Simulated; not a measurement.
**Could NbN exist in this structure?**

Plane-wave DFT with scalar-relativistic PAW potentials. The crystal relaxes under PBE to P6_3/mmc with a = 2.983 Å, c = 5.569 Å, 10.73 Å³/atom. No spin polarisation.

```
Nb N
1.0
     2.98333    0.00000    0.00000
    -1.49166    2.58364    0.00000
     0.00000    0.00000    5.56874
Nb N
2 2
Direct
  0.33333 0.66667 0.25000
  0.66667 0.33333 0.75000
  0.00000 0.00000 0.00000
  0.00000 0.00000 0.50000
```

Problem. Test it against the elements, against displacements at the zone centre and against strain.

Solution.
- Energy over the elements: -1.112 eV/atom (PBE, standard states in the same functional, gases uncorrected)
- Optical modes at Γ: all 9 real, 177 to 659 cm⁻¹ (PBEsol, no gap at this level, so no LO-TO term)
- Least eigenvalue of the elastic tensor: 200 GPa (PBEsol, smearing 0.15 eV on a cell relaxed with it; where the run has no gap this value hangs on mesh and smearing)

It passes all three tests. So it is a local minimum against everything tried and bound against the elements. Modes at other wave vectors, other structures and decomposition into other compounds weren't tested here. The modes and the tensor belong to cells relaxed at their own level (10.44 Å³/atom for the tensor), not to the cell shown.

This form isn't the usual stable structure of the compound.

Time and hardware: 7 timed runs behind this took 1 s to 8 min of wall time each (median 4.8 s), on 1 to 4 threads of Arm Neoverse V2 (where recorded). Among them: PBE cell relaxation (4 atoms), 62 s on one thread; PBEsol phonon run, 5.1 min on one thread; PBEsol elastic-constant run (4 atoms), 8 min on one thread. This isn't a like-for-like benchmark. Some hosts were shared, and the program was a development build.
